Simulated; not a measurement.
## SrC$_{2}$: strain energy, fitted

SrC$_{2}$, I4/mmm, a = 4.050 Å, c = 6.744 Å. The structure is a COD entry; whether it is the stable form wasn't checked. The program: PBEsol, PAW, 420 eV, Γ-centred 8×8×4 mesh on 6 atoms, Gaussian smearing 0.02 eV; no spin polarisation. Series: uniaxial strain along a, with b, c and atoms relaxed; x is the strain in per cent. y is the free energy over the unstrained cell, V0 = 18.437 Å³/atom.

```tsv
x (%)	y (meV/atom)
-6.0	17.11
-4.0	?
-2.0	1.81
0.0	0.00
2.0	1.74
4.0	6.80
6.0	14.93
```

Question: Fit y = c2 x² + c3 x³ to the other rows, turn c2 into a modulus, and predict the missing energy.

Answer: Least squares on the rows shown. y = 0.44500 x² − 0.0050435 x³. In eV per unit strain² c2 is 4.450; this is Young's modulus along the axis (E = ½ Y V0 ε²): 2 × 4.450 × 160.2 / (18.437) = 77 GPa. At x = -4.0 the fit asked for gives 7.44 meV/atom. The run gave 7.43 meV/atom, so the fit is 0.01 meV/atom too high, a small miss on the scale of the series.

Timing: 14 of the runs behind this (inputs of 6 atoms) took 2.8 to 37 s of wall time each (median 13 s), on one thread of AMD EPYC 9R45 (Zen 5). The hosts were shared, so the times are rough. The program was a development build.
